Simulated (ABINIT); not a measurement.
# MoW (Cmmm) in ABINIT: equation of state

Aim: energy against volume of MoW in PBEsol, for its equilibrium volume and stiffness.

All numbers are computed with ABINIT 10.8.3 (patched build); they aren't measurements. Logs are shortened: lines on timing, memory, paths and dates and some standing lists are left out, and cuts for length are marked. The log counts tension as positive stress, the text compression.

### 1 Starting point

It takes space group Cmmm (No. 65, orthorhombic). The conventional cell has a = 3.159 Å, b = 4.469 Å, c = 4.487 Å, α = 90.00°, β = 90.00°, γ = 90.00°. W (site symmetry mmm) is surrounded by 4 W at 2.74 Å and 4 Mo at 2.74 Å. Mo (site symmetry mmm) is surrounded by 4 Mo at 2.74 Å and 4 W at 2.74 Å.

The cell comes from a database or a generator and needn't be the stable form of this composition.

### 2 Equation of state, PBEsol

Contents of run.abi:

```
# Datasets: one volume each
ndtset 7
getwfk -1
scalecart1 3*0.9795861087
scalecart2 3*0.9864848297
scalecart3 3*0.9932883884
scalecart4 3*1.0000000000
scalecart5 3*1.0066227096
scalecart6 3*1.0131594038
scalecart7 3*1.0196128224

# Pseudopotentials
pp_dirpath "./"
pseudos "W.upf, Mo.upf"

# Structure
acell 3*1.0
rprim
     2.9844117764    -4.2222139275     0.0000000000
     2.9844117764     4.2222139275     0.0000000000
     0.0000000000     0.0000000000     8.4784339680
ntypat 2
znucl 74 42
natom 2
typat 1 2
xred
     0.5000000000     0.5000000000     0.5000000000
     0.0000000000     0.0000000000     0.0000000000
chkprim 0
chksymtnons 0
tolsym 1.0e-6

# Plane-wave basis
ecut 1088.455450 eV

# k points
kptopt 1
ngkpt 10 10 6
nshiftk 1
shiftk 0.0 0.0 0.0

# Exchange and correlation
ixc -116133

# Bands and occupations
nband 18
occopt 3
tsmear 0.05 eV

# SCF cycle
nstep 100
tolvrs 1.0e-10

# Output
iomode 3
prtwf 1
prtden 0
prteig 0
prtebands 0
enunit 2
```

Potentials or basis: PseudoDojo NC SR PBEsol v0.4.1 standard.

The run is started by

```
$ abinit run.abi > log 2>&1
```

run.abo:

```text
.Version 10.8.3 of ABINIT
 DATASET    1 : space group Cm m m (# 65); Bravais oC (1-face-center ortho.)
================================================================================
 Values of the parameters that define the memory need for DATASET  1.
     intxc =       0    ionmov =       0      iscf =       7    lmnmax =       8
     lnmax =       8     mgfft =      48  mpssoang =       4    mqgrid =    3001
     natom =       2  nloc_mem =       1    nspden =       1   nspinor =       1
    nsppol =       1      nsym =       8    n1xccc =    2501    ntypat =       2
    occopt =       3   xclevel =       2
       mpw =        2444          nfft =       43200          nkpt =         124
================================================================================
================================================================================
[... 61 lines left out ...]
 DATASET    7 : space group Cm m m (# 65); Bravais oC (1-face-center ortho.)
================================================================================
 Values of the parameters that define the memory need for DATASET  7.
     intxc =       0    ionmov =       0      iscf =       7    lmnmax =       8
     lnmax =       8     mgfft =      50  mpssoang =       4    mqgrid =    3001
     natom =       2  nloc_mem =       1    nspden =       1   nspinor =       1
    nsppol =       1      nsym =       8    n1xccc =    2501    ntypat =       2
    occopt =       3   xclevel =       2
       mpw =        2763          nfft =       51200          nkpt =         124
================================================================================
================================================================================

--------------------------------------------------------------------------------
------------- Echo of variables that govern the present computation ------------
--------------------------------------------------------------------------------
 -outvars: echo values of preprocessed input variables --------
            acell      1.0000000000E+00  1.0000000000E+00  1.0000000000E+00 Bohr
              amu      1.83850000E+02  9.59400000E+01
          chkprim           0
      chksymtnons           0
             ecut      4.00000000E+01 Hartree
           enunit           2
           getwfk          -1
                       outvar_i_n : Printing only first  50 k-points.
              ixc     -116133
           jdtset        1    2    3    4    5    6    7
                       outvar_i_n : Printing only first  50 k-points.
         kptrlatt       10    0    0      0   10    0      0    0    6
          kptrlen1     4.98321368E+01
          kptrlen2     5.01830789E+01
          kptrlen3     5.05291801E+01
          kptrlen4     5.08706038E+01
          kptrlen5     5.12075050E+01
          kptrlen6     5.15400306E+01
          kptrlen7     5.18683199E+01
            natom           2
            nband          18
           ndtset           7
            ngfft1         30      30      48
            ngfft2         30      30      48
            ngfft3         30      30      48
            ngfft4         30      30      50
            ngfft5         30      30      50
            ngfft6         30      30      50
            ngfft7         32      32      50
             nkpt         124
            nstep         100
             nsym           8
           ntypat           2
                       prtocc : prtvol=0, do not print more k-points.
           occopt           3
           prtden           0
        prtebands           0
           prteig           0
            rprim1     2.9234883188E+00 -4.1360221113E+00  0.0000000000E+00
                       2.9234883188E+00  4.1360221113E+00  0.0000000000E+00
                       0.0000000000E+00  0.0000000000E+00  8.3053561386E+00
            rprim2     2.9440769430E+00 -4.1651499872E+00  0.0000000000E+00
                       2.9440769430E+00  4.1651499872E+00  0.0000000000E+00
                       0.0000000000E+00  0.0000000000E+00  8.3638464890E+00
            rprim3     2.9643815637E+00 -4.1938760675E+00  0.0000000000E+00
                       2.9643815637E+00  4.1938760675E+00  0.0000000000E+00
                       0.0000000000E+00  0.0000000000E+00  8.4215300122E+00
            rprim4     2.9844117764E+00 -4.2222139275E+00  0.0000000000E+00
                       2.9844117764E+00  4.2222139275E+00  0.0000000000E+00
                       0.0000000000E+00  0.0000000000E+00  8.4784339680E+00
            rprim5     3.0041766689E+00 -4.2501764242E+00  0.0000000000E+00
                       3.0041766689E+00  4.2501764242E+00  0.0000000000E+00
                       0.0000000000E+00  0.0000000000E+00  8.5345841740E+00
            rprim6     3.0236848561E+00 -4.2777757455E+00  0.0000000000E+00
                       3.0236848561E+00  4.2777757455E+00  0.0000000000E+00
                       0.0000000000E+00  0.0000000000E+00  8.5900051042E+00
            rprim7     3.0429445145E+00 -4.3050234594E+00  0.0000000000E+00
                       3.0429445145E+00  4.3050234594E+00  0.0000000000E+00
                       0.0000000000E+00  0.0000000000E+00  8.6447199876E+00
          spgroup          65
           tolsym      1.00000000E-06
           tolvrs      1.00000000E-10
           tsmear      1.83746611E-03 Hartree
            typat      1  2
                       outvars : Printing only first  50 k-points.
           xangst1     1.5470433936E+00  0.0000000000E+00  2.1975025970E+00
                       0.0000000000E+00  0.0000000000E+00  0.0000000000E+00
           xangst2     1.5579384243E+00  0.0000000000E+00  2.2129784772E+00
                       0.0000000000E+00  0.0000000000E+00  0.0000000000E+00
           xangst3     1.5686831669E+00 -1.1180578938E-16  2.2282408802E+00
                       0.0000000000E+00  0.0000000000E+00  0.0000000000E+00
           xangst4     1.5792826990E+00  1.3055173198E-17  2.2432970185E+00
                       0.0000000000E+00  0.0000000000E+00  0.0000000000E+00
           xangst5     1.5897418296E+00  0.0000000000E+00  2.2581537232E+00
                       0.0000000000E+00  0.0000000000E+00  0.0000000000E+00
           xangst6     1.6000651177E+00 -1.0934121653E-16  2.2728174698E+00
                       0.0000000000E+00  0.0000000000E+00  0.0000000000E+00
           xangst7     1.6102568900E+00  0.0000000000E+00  2.2872944045E+00
                       0.0000000000E+00  0.0000000000E+00  0.0000000000E+00
            xcart1     2.9234883188E+00  0.0000000000E+00  4.1526780693E+00
                       0.0000000000E+00  0.0000000000E+00  0.0000000000E+00
            xcart2     2.9440769430E+00  0.0000000000E+00  4.1819232445E+00
                       0.0000000000E+00  0.0000000000E+00  0.0000000000E+00
            xcart3     2.9643815637E+00 -2.1128232122E-16  4.2107650061E+00
                       0.0000000000E+00  0.0000000000E+00  0.0000000000E+00
            xcart4     2.9844117764E+00  2.4670701870E-17  4.2392169840E+00
                       0.0000000000E+00  0.0000000000E+00  0.0000000000E+00
            xcart5     3.0041766689E+00  0.0000000000E+00  4.2672920870E+00
                       0.0000000000E+00  0.0000000000E+00  0.0000000000E+00
            xcart6     3.0236848561E+00 -2.0662495351E-16  4.2950025521E+00
                       0.0000000000E+00  0.0000000000E+00  0.0000000000E+00
            xcart7     3.0429445145E+00  0.0000000000E+00  4.3223599938E+00
                       0.0000000000E+00  0.0000000000E+00  0.0000000000E+00
             xred      5.0000000000E-01  5.0000000000E-01  5.0000000000E-01
                       0.0000000000E+00  0.0000000000E+00  0.0000000000E+00
            znucl       74.00000   42.00000

================================================================================

 chkinp: Checking input parameters for consistency, jdtset=   1.

 chkinp: Checking input parameters for consistency, jdtset=   2.

 chkinp: Checking input parameters for consistency, jdtset=   3.

 chkinp: Checking input parameters for consistency, jdtset=   4.
[... 18 lines left out ...]
 Real(R)+Recip(G) space primitive vectors, cartesian coordinates (Bohr,Bohr^-1):
 R(1)=  2.9234883 -4.1360221  0.0000000  G(1)=  0.1710286 -0.1208891  0.0000000
 R(2)=  2.9234883  4.1360221  0.0000000  G(2)=  0.1710286  0.1208891  0.0000000
 R(3)=  0.0000000  0.0000000  8.3053561  G(3)=  0.0000000  0.0000000  0.1204042
 Unit cell volume ucvol=  2.0085029E+02 bohr^3
 Angles (23,13,12)=  9.00000000E+01  9.00000000E+01  1.09491928E+02 degrees

 getcut: wavevector=  0.0000  0.0000  0.0000  ngfft=  30  30  48
         ecut(hartree)=     40.000   => boxcut(ratio)=   2.02996

--- Pseudopotential description ------------------------------------------------
- pspini: atom type   1  psp file is ./W.upf
12 -116133 3 -1 1396                          pspcod,pspxc,lmax,lloc,mmax
     nproj     2     2     2     2

- pspini: atom type   2  psp file is ./Mo.upf
12 -116133 2 -1 1640                          pspcod,pspxc,lmax,lloc,mmax
     nproj     2     2     2     0

   7.68979626E+02                                ecore*ucvol(ha*bohr**3)
--------------------------------------------------------------------------------

================================================================================

--- !BeginCycle
iteration_state: {dtset: 1, }
solver: {iscf: 7, nstep: 100, nline: 4, wfoptalg: 0, }
tolerances: {tolvrs: 1.00E-10, }
...

     iter   Etot(hartree)      deltaE(h)  residm     vres2
 ETOT  1  -145.89574127330    -1.459E+02 5.642E-01 1.138E+03
 ETOT  2  -145.08153394907     8.142E-01 1.869E-01 8.618E+03
 ETOT  3  -146.09928455186    -1.018E+00 5.927E-02 4.361E+01
 ETOT  4  -146.10490049824    -5.616E-03 3.987E-02 4.032E+00
 ETOT  5  -146.10543541401    -5.349E-04 1.240E-02 7.235E-03
 ETOT  6  -146.10543759978    -2.186E-06 1.482E-02 1.939E-03
 ETOT  7  -146.10543798340    -3.836E-07 5.021E-03 4.981E-05
 ETOT  8  -146.10543799916    -1.576E-08 4.215E-03 5.190E-07
 ETOT  9  -146.10543800028    -1.119E-09 1.485E-03 6.607E-09
 ETOT 10  -146.10543800042    -1.423E-10 1.752E-03 7.126E-09
 ETOT 11  -146.10543800044    -2.066E-11 9.558E-04 4.454E-11
[... 1071 lines left out ...]
 Cartesian components of stress tensor (hartree/bohr^3)
  sigma(1 1)=  6.42467184E-04  sigma(3 2)=  0.00000000E+00
  sigma(2 2)=  6.78665670E-04  sigma(3 1)=  0.00000000E+00
  sigma(3 3)=  6.90046833E-04  sigma(2 1)=  0.00000000E+00

-Cartesian components of stress tensor (GPa)         [Pressure= -1.9724E+01 GPa]
- sigma(1 1)=  1.89020371E+01  sigma(3 2)=  0.00000000E+00
- sigma(2 2)=  1.99670334E+01  sigma(3 1)=  0.00000000E+00
- sigma(3 3)=  2.03018787E+01  sigma(2 1)=  0.00000000E+00

== END DATASET(S) ==============================================================
================================================================================

 -outvars: echo values of variables after computation  --------
            acell      1.0000000000E+00  1.0000000000E+00  1.0000000000E+00 Bohr
           etotal1    -1.4610543800E+02
           etotal2    -1.4610696228E+02
           etotal3    -1.4610749168E+02
           etotal4    -1.4610712357E+02
           etotal5    -1.4610594725E+02
           etotal6    -1.4610404458E+02
           etotal7    -1.4610148913E+02
            fcart1    -0.0000000000E+00 -0.0000000000E+00 -0.0000000000E+00
                      -0.0000000000E+00 -0.0000000000E+00 -0.0000000000E+00
            fcart2    -0.0000000000E+00 -0.0000000000E+00 -0.0000000000E+00
                      -0.0000000000E+00 -0.0000000000E+00 -0.0000000000E+00
            fcart3    -0.0000000000E+00 -0.0000000000E+00 -0.0000000000E+00
                      -0.0000000000E+00 -0.0000000000E+00 -0.0000000000E+00
            fcart4    -0.0000000000E+00 -0.0000000000E+00 -0.0000000000E+00
                      -0.0000000000E+00 -0.0000000000E+00 -0.0000000000E+00
            fcart5    -0.0000000000E+00 -0.0000000000E+00 -0.0000000000E+00
                      -0.0000000000E+00 -0.0000000000E+00 -0.0000000000E+00
            fcart6    -0.0000000000E+00 -0.0000000000E+00 -0.0000000000E+00
                      -0.0000000000E+00 -0.0000000000E+00 -0.0000000000E+00
            fcart7    -0.0000000000E+00 -0.0000000000E+00 -0.0000000000E+00
                      -0.0000000000E+00 -0.0000000000E+00 -0.0000000000E+00
            rprim1     2.9234883188E+00 -4.1360221113E+00  0.0000000000E+00
[... 30 lines left out ...]
           strten6     4.9567734116E-04  5.3166041992E-04  5.5000410503E-04
                       0.0000000000E+00  0.0000000000E+00  0.0000000000E+00
           strten7     6.4246718372E-04  6.7866566959E-04  6.9004683278E-04
                       0.0000000000E+00  0.0000000000E+00  0.0000000000E+00
           xangst1     1.5470433936E+00  0.0000000000E+00  2.1975025970E+00
                       0.0000000000E+00  0.0000000000E+00  0.0000000000E+00
           xangst2     1.5579384243E+00  0.0000000000E+00  2.2129784772E+00
                       0.0000000000E+00  0.0000000000E+00  0.0000000000E+00
           xangst3     1.5686831669E+00 -1.1180578938E-16  2.2282408802E+00
                       0.0000000000E+00  0.0000000000E+00  0.0000000000E+00
           xangst4     1.5792826990E+00  1.3055173198E-17  2.2432970185E+00
                       0.0000000000E+00  0.0000000000E+00  0.0000000000E+00
           xangst5     1.5897418296E+00  0.0000000000E+00  2.2581537232E+00
                       0.0000000000E+00  0.0000000000E+00  0.0000000000E+00
           xangst6     1.6000651177E+00 -1.0934121653E-16  2.2728174698E+00
                       0.0000000000E+00  0.0000000000E+00  0.0000000000E+00
           xangst7     1.6102568900E+00  0.0000000000E+00  2.2872944045E+00
                       0.0000000000E+00  0.0000000000E+00  0.0000000000E+00
             xred      5.0000000000E-01  5.0000000000E-01  5.0000000000E-01
                       0.0000000000E+00  0.0000000000E+00  0.0000000000E+00
 Calculation completed.
```

Wall time 23 min (1 thread of Arm Neoverse V1, shared host); peak memory 0.19 GiB.

What came out:

```
Equilibrium volume                        : 15.54 Å³/atom
Bulk modulus at fixed shape and positions : 300 GPa
Pressure derivative of the bulk modulus   : 4.2
```

Energy against volume, from the lowest point:
```csv
volume (Å³/atom),energy (meV/atom)
14.881,27.94
15.198,7.20
15.515,0.00
15.831,5.01
16.148,21.01
16.465,46.90
16.781,81.67
```

Caveat: pressures at fixed basis lie under the slope of the energies; the cell was scaled at fixed shape and fractional positions, which overstates the stiffness of a crystal with free parameters, most of all of layers and chains. The run has no spin-orbit coupling, so splittings on W are missing.
